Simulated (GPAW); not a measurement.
HfPbO3:

```
Pb Hf O
1.0
     4.15548    0.00000    0.00000
     0.00000    4.15548    0.00000
     0.00000    0.00000    4.15548
Pb Hf O
1 1 3
Direct
  0.00000 0.00000 0.00000
  0.50000 0.50000 0.50000
  0.50000 0.50000 0.00000
  0.50000 0.00000 0.50000
  0.00000 0.50000 0.50000
```

The cell comes from a database or a generator and needn't be the stable form of this composition.

```yaml
Program: GPAW 26.7.0
Task: relaxation of cell and atoms
Functional: PBEsol
Dispersion: D3(BJ)+ATM
Potentials_or_basis: PAW data sets generated in the run's folder for this functional
Cutoff: 800 eV
Basis: pw
k_mesh: 6 × 6 × 6
Occupations: fermi-dirac, width 0.05 eV
Spin: no spin polarisation
```

At the start: pressure -6.3 GPa; volume 14.35 Å³/atom.

How do energy, volume and symmetry change on relaxing?

Over 4 steps the energy falls by 10.3 meV/atom and the volume is 13.83 Å³/atom (-3.6 %); space group Pm-3m (No. 221, to 0.05 Å).

Step by step:
| step | energy change (eV) | largest force (eV/Å) | pressure (GPa) | volume (Å³) |
| --- | --- | --- | --- | --- |
| 1 | 0.0000 | 0.0000 | -6.34 | 71.76 |
| 2 | -0.0126 | 0.0000 | -5.56 | 71.41 |
| 3 | -0.0513 | 0.0000 | 0.29 | 69.04 |
| 4 | -0.0515 | 0.0000 | -0.01 | 69.16 |

Final structure:
```
Pb Hf O
1.0
     4.10468    0.00000    0.00000
     0.00000    4.10468    0.00000
     0.00000    0.00000    4.10468
Pb Hf O
1 1 3
Cartesian
  0.0000 0.0000 0.0000
  2.0523 2.0523 2.0523
  2.0523 2.0523 0.0000
  2.0523 0.0000 2.0523
  0.0000 2.0523 2.0523
```

Caveat: the real-space grid changes only in steps as the cell moves.

Time and hardware: the GPAW run behind this (5 atoms in its input) took 5.6 min of wall time on one thread of Intel Xeon at 2.5 GHz (Skylake/Cascade Lake). The host was shared with other jobs, which can slow a run.
